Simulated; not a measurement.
Set up this calculation, as the native input.

```
Task                : projected density of states
Functional          : LDA
Potentials or basis : built-in PAW
Cutoff              : 420 eV (not typed: the program's choice for these potentials)
k mesh              : 7 × 7 × 7
Occupations         : fermi-dirac, width 0.05 eV
Spin                : no spin polarisation
```

Crystal: CuO.

```
Cu O
1.0
     4.16094    0.00000    0.00000
     0.00000    4.16094    0.00000
     0.00000    0.00000    3.88764
Cu O
3 3
Direct
  0.50000 0.00000 0.50000
  0.00000 0.50000 0.50000
  0.00000 0.00000 0.00000
  0.00000 0.00000 0.50000
  0.50000 0.00000 0.00000
  0.00000 0.50000 0.00000
```

Measurements of this composition are mostly on another form, of space group No. 15.

The input as run:

input.yaml

```yaml
crystal:
  lattice:
    - [4.160937, 0.0, 0.0]
    - [0.0, 4.160937, 0.0]
    - [0.0, 0.0, 3.887643]
  atoms:
    - { symbol: Cu, position: [0.5, 0.0, 0.5] }
    - { symbol: Cu, position: [0.0, 0.5, 0.5] }
    - { symbol: Cu, position: [0.0, 0.0, 0.0] }
    - { symbol: O, position: [0.0, 0.0, 0.5] }
    - { symbol: O, position: [0.5, 0.0, 0.0] }
    - { symbol: O, position: [0.0, 0.5, 0.0] }
hamiltonian:
  xc: lda
  pseudopotentials: { kind: paw }
kpoints:
  mp_grid: { grid: [7, 7, 7] }
scf:
  occupations: { method: fermi_dirac, width: 0.05 }
  n_extra_bands: 15
output:
  forces: true
  stress: true
  eigenvalues: true
  dos: { projected: true, de: 0.05, nscf_kmesh: { grid: [11, 11, 11] } }
  write_density: true
  write_potential: true
  elf: true
  volumetric_format: npy
```

Potentials or basis: built-in PAW.

Run with:

```console
$ dft run input.yaml --threads 2 --pin off --max-ram 5632MiB --backend cpu --events-out ev --progress --plain --runs-dir out
```

Results of the run:

```yaml
Pressure: -11.5 GPa
Band_gap_on_the_k_mesh: none (metal or under the smearing width)
Density_of_states_at_the_Fermi_level: 4.11 states/eV per cell
```

Caveat: the pressure holds a Pulay correction of +0.9 GPa for the finite cutoff; an odd number of electrons without spin polarisation forces a metal; a magnetic or distorted state may lie lower; the run has no spin polarisation; semilocal functionals often make such compounds metallic where correlation or magnetic order opens a gap, which also shifts bond lengths; the PAW data sets come from PBE, with cores solved anew for the run's functional, which leaves a small shift of forces and pressure.

Run time: 12 s on 2 threads of Arm Neoverse V2, with other jobs on the host, peak memory 0.5 GiB.
